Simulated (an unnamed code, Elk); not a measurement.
# Deep levels in EuO

```yaml
crystal:
  lattice:
    - [0.00000, 2.57195, 2.57195]
    - [2.57195, 0.00000, 2.57195]
    - [2.57195, 2.57195, 0.00000]
  atoms:
    - { symbol: Eu, position: [0.00000, 0.00000, 0.00000] }
    - { symbol: O, position: [0.50000, 0.50000, 0.50000] }
```

Atom numbers follow the list: Eu1, O2.

The geometry is COD entry 9008633, unchecked; take it as a test cell.

Semilocal functionals without a Hubbard term describe localised f shells poorly; where the shell is localised, the real material differs.

Runs of this kind can end on a higher state of the open shell or of the magnetic order, so this needn't be the ground state of the method.

All numbers below come from DFT, PBE, all-electron APW+lo, Dirac cores, scalar-relativistic bands (Elk 11.2.3 with local patches).

The runs use a Γ-centred 10×10×10 k mesh, Fermi–Dirac smearing of 0.0816 eV, R·Kmax = 8 on the mean sphere radius, lmax = 10, spin-polarised from start moments Eu1 up, ending with a cell moment of 6.99 μB; the unnamed code's LAPW agrees with Elk's plain run of this crystal in finding no gap and within 0.2 μB a magnetic atom in the moment (where the two part, Elk's levels and gaps are left out).

Levels are Kohn–Sham eigenvalues in eV below the Fermi level. Cores are solved by the Dirac equation on point nuclei, without Breit or QED terms; the bands are scalar-relativistic. These are initial-state values: measured binding energies are usually larger (except deep s levels of the heaviest atoms), while splittings and shifts carry over better.

Eu1 (sphere radius 2.72 bohr, 61.07 e inside): 1s 48318.0, 2s 7927.0, 2p1/2 7519.5, 2p3/2 6871.4, 3s 1741.17, 3p1/2 1565.34, 3p3/2 1433.23, 3d3/2 1129.24, 3d5/2 1100.49, 4s 342.19, 4p1/2 274.28, 4p3/2 245.10, 4d3/2 133.36, 4d5/2 128.12
O2 (sphere radius 1.75 bohr, 7.50 e inside): 1s 506.86

What are the spin–orbit splittings of the core shells of Eu1?

2p 648.1 eV, 3p 132.1 eV, 3d 28.8 eV, 4p 29.2 eV, 4d 5.2 eV.

Wall time of the runs with 2 atoms in the input: unnamed code, 1.7 min. They ran on one thread (processor not recorded). The unnamed code was a development build.
